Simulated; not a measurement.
# SrGaSiH: equation of state

An exercise on one series of results from a longer session: the logs are not shown, and one member is left open.

Program: an electronic-structure code. Level of theory: DFT PBEsol, scalar-relativistic. These are calculated values, not measurements.

## Starting point

It takes space group P3m1 (No. 156, trigonal). The conventional cell has a = 4.188 Å, b = 4.188 Å, c = 5.003 Å, α = 90.00°, β = 90.00°, γ = 120.00°. Sr (site symmetry 3m) has 3 H at 2.47 Å in its first shell of neighbours. Around Ga (site symmetry 3m) lie 1 H at 1.77 Å and 3 Si at 2.47 Å. Around Si (site symmetry 3m) lie 3 Ga at 2.47 Å. Around H (site symmetry 3m) lie 1 Ga at 1.77 Å and 3 Sr at 2.47 Å.

As a file:

```
CELL_PARAMETERS angstrom
4.18810 0.00000 0.00000
-2.09405 3.62700 0.00000
0.00000 0.00000 5.00250
ATOMIC_POSITIONS crystal
Sr 0.00000 0.00000 0.00000
Ga 0.66667 0.33333 0.54940
Si 0.33333 0.66667 0.44440
H 0.66667 0.33333 0.90310
```

Atoms are numbered in the order of the input: Sr1, Ga2, Si3, H4.

The first run:

File input.yaml:

```yaml
crystal:
  lattice:
    - [4.131496691, 0.0, 0.0]
    - [-2.0657483455, 3.57798109, 0.0]
    - [0.0, 0.0, 4.9348903607]
  atoms:
    - { symbol: Sr, position: [0.0, 0.0, 0.0] }
    - { symbol: Ga, position: [0.6666666667, 0.3333333333, 0.5494] }
    - { symbol: Si, position: [0.3333333333, 0.6666666667, 0.4444] }
    - { symbol: H, position: [0.6666666667, 0.3333333333, 0.9031] }
kpoints:
  mp_grid: { grid: [7, 7, 5] }
  band_path:
    path:
      - [0.0, 0.0, 0.0]
      - [0.5, 0.0, 0.0]
      - [0.3333333333, 0.3333333333, 0.0]
      - [0.0, 0.0, 0.0]
      - [0.0, 0.0, 0.5]
      - [0.5, 0.0, 0.5]
      - [0.3333333333, 0.3333333333, 0.5]
      - [0.0, 0.0, 0.5]
      - [0.5, 0.0, 0.5]
    npoints: 5
scf:
  occupations: { method: fermi_dirac, width: 0.02 }
hamiltonian:
  xc: pbesol
  pseudopotentials: { kind: all_electron, lapw: { basis_error: 0.0005 } }
output:
  forces: true
  stress: true
  eigenvalues: true
```

Started as:

```
$ dft run input.yaml --threads 1 --pin off --max-ram 4096MiB --backend cpu --events-out ev --progress --plain --runs-dir out
```

Steps of the session up to this table: Volume × 0.96, LAPW; Volume × 0.96, PAW; Volume × 0.96, crystal datasets; Volume × 0.99, LAPW; Volume × 0.99, PAW; Volume × 0.99, crystal datasets; Volume × 1.02, LAPW; Volume × 1.02, PAW; Volume × 1.02, crystal datasets; Volume × 1.06, LAPW; Volume × 1.06, PAW; Volume × 1.06, crystal datasets.

One table of the session follows, with a row left open; its other results are not shown here.

| method | volume (Å³/atom) | pressure (GPa) | gap on the k mesh (eV) | largest force (eV/Å) |
| --- | --- | --- | --- | --- |
| LAPW | 18.237 | -0.06 | 0.64 | 0.064 |
| LAPW | 18.807 | -1.84 | 0.66 | 0.031 |
| LAPW | 19.377 | -3.34 | 0.68 | 0.055 |
| LAPW | 20.137 | -4.99 | 0.69 | 0.120 |
| PAW | 18.237 | ? | ? | ? |
| PAW | 18.807 | -1.83 | 0.66 | 0.033 |
| PAW | 19.377 | -3.33 | 0.67 | 0.055 |
| PAW | 20.137 | -4.99 | 0.68 | 0.119 |
| crystal datasets | 18.237 | -0.06 | 0.64 | 0.064 |
| crystal datasets | 18.807 | -1.84 | 0.66 | 0.031 |
| crystal datasets | 19.377 | -3.34 | 0.68 | 0.055 |
| crystal datasets | 20.137 | -4.99 | 0.69 | 0.120 |

Estimate the missing values for PAW, 18.237.

**Answer.** pressure (GPa): -0.05; gap on the k mesh (eV): 0.64; largest force (eV/Å): 0.065. In the column «pressure (GPa)» it is the highest.

To keep in mind: Warnings in the runs' records: gradients without spin orbit, crystal datasets made.

Run times: 12 timed runs behind this (inputs of 4 atoms) needed 3.8 to 38 s of wall time each (median 9.3 s), on one thread of Intel Xeon 6975P-C (Granite Rapids). The hosts were shared with other jobs. The program was a development build.
